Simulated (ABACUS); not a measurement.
The system is NbAl3.

```
CELL_PARAMETERS angstrom
-1.91698 1.91698 4.29245
1.91698 -1.91698 4.29245
1.91698 1.91698 -4.29245
ATOMIC_POSITIONS crystal
Nb 0.00000 0.00000 0.00000
Al 0.25000 0.75000 0.50000
Al 0.75000 0.25000 0.50000
Al 0.50000 0.50000 0.00000
```

The cell comes from a database or a generator and needn't be the stable form of this composition.

```yaml
Program: ABACUS 3.10.1
Task: single point
Functional: PBE
Potentials_or_basis: PseudoDojo NC SR 0.4.1 PBE standard
Cutoff: 1116 eV
Density_cutoff: 4463 eV
Basis: plane waves
k_mesh: 10 × 10 × 10
Occupations: fermi-dirac, width 0.05 eV
Spin: no spin polarisation
```

On this cell: pressure 1.8 GPa; largest force under 0.003 eV/Å; band gap on the k mesh none (metal or under the smearing width).

The same run follows on a disturbed copy (atoms moved at random, drawn with an rms of 0.05 Å):

```xyz
4
Lattice="-1.9170 1.9170 4.2925 1.9170 -1.9170 4.2925 1.9170 1.9170 -4.2925" Properties=species:S:1:pos:R:3 pbc="T T T"
Nb   -0.0334    0.0396    0.0188
Al    2.0173    0.0549    2.1671
Al    0.0240    1.9186    2.1226
Al    0.0046    0.0717    4.3260
```

Task: What does the disturbed cell give?

Result: The energy (extrapolated to zero smearing) moves by +17.7 meV/atom; pressure 2.2 GPa; largest force 0.809 eV/Å; band gap on the k mesh none (metal or under the smearing width).

Forces on the atoms (eV/Å):
```
Nb   0.722  0.177 -0.251
Al  -0.761 -0.275  0.029
Al   0.216  0.408  0.330
Al  -0.178 -0.311 -0.107
```

Stress tensor (GPa, compression positive):
```
 2.37  0.35  0.23
 0.35  2.00 -0.17
 0.23 -0.17  2.36
```

Caveats: there are fewer bands than atomic start orbitals, so a level may be missed at k points of high symmetry.

Time and hardware: of two timed runs behind this (PBE single point; inputs of 4 atoms), the shorter took 79 s of wall time and the longer 6.6 min, on 4 MPI ranks of AMD EPYC 7R43 (Zen 3). Launch command: `OMP_NUM_THREADS=1 mpirun -np 4 abacus > log`. The hosts were shared with other jobs, which can slow a run.
